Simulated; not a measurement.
The system is Ac.

```
Ac
1.0
     0.00000    2.65550    2.65550
     2.65550    0.00000    2.65550
     2.65550    2.65550    0.00000
Ac
1
Direct
  0.00000 0.00000 0.00000
```

| Property | Result |
| --- | --- |
| Program | unnamed code |
| Task | relaxation of cell and atoms |
| Functional | r2SCAN |
| Potentials or basis | built-in PAW earlier set |
| Cutoff | 590 eV (not typed: the program's choice for these potentials) |
| k mesh | 9 × 9 × 9 |
| Occupations | fermi-dirac, width 0.05 eV |
| Spin | no spin polarisation |

At the start: volume 37.45 Å³/atom.

**Question.** How do energy, volume and symmetry change on relaxing?

**Answer.** It ends after 5 steps and the volume is 46.17 Å³/atom (+23.3 %); space group Fm-3m (No. 225, to 0.05 Å).

Step by step:
| step | energy change (eV) | largest force (eV/Å) | volume (Å³) |
| --- | --- | --- | --- |
| 1 | 0.0000 | 0.0000 | 37.45 |
| 2 | -0.1374 | 0.0000 | 43.20 |
| 3 | -0.1522 | 0.0000 | 45.85 |
| 4 | -0.1524 | 0.0000 | 46.17 |
| 5 | -0.1537 | 0.0000 | 46.17 |

Final structure:
```cif
data_structure
_symmetry_space_group_name_H-M 'P 1'
_symmetry_Int_Tables_number 1
_cell_length_a 4.0268
_cell_length_b 4.0268
_cell_length_c 4.0268
_cell_angle_alpha 60.000
_cell_angle_beta 60.000
_cell_angle_gamma 60.000
_cell_volume 46.17
loop_
_atom_site_label
_atom_site_type_symbol
_atom_site_fract_x
_atom_site_fract_y
_atom_site_fract_z
_atom_site_occupancy
Ac1 Ac 0.00000 0.00000 0.00000 1
```

Caveat: the magnetic or orbital state may not be the lowest; the volume moved by over 15 %; the plane-wave basis is chosen anew once the cell has moved, so the energies of steps on either side of that aren't comparable; the PAW data sets come from PBE, with cores solved anew for the run's functional, which leaves a small shift of forces and pressure.

The r2SCAN cell relaxation behind this took 19 s on 2 threads of Arm Neoverse V1, with a peak memory of 0.59 GiB. Launch command: `dft run input.yaml --threads 2 --pin off --max-ram 5632MiB --backend cpu --events-out ev --progress --plain --runs-dir out`. The host was shared, so the time is rough. The program was a development build.
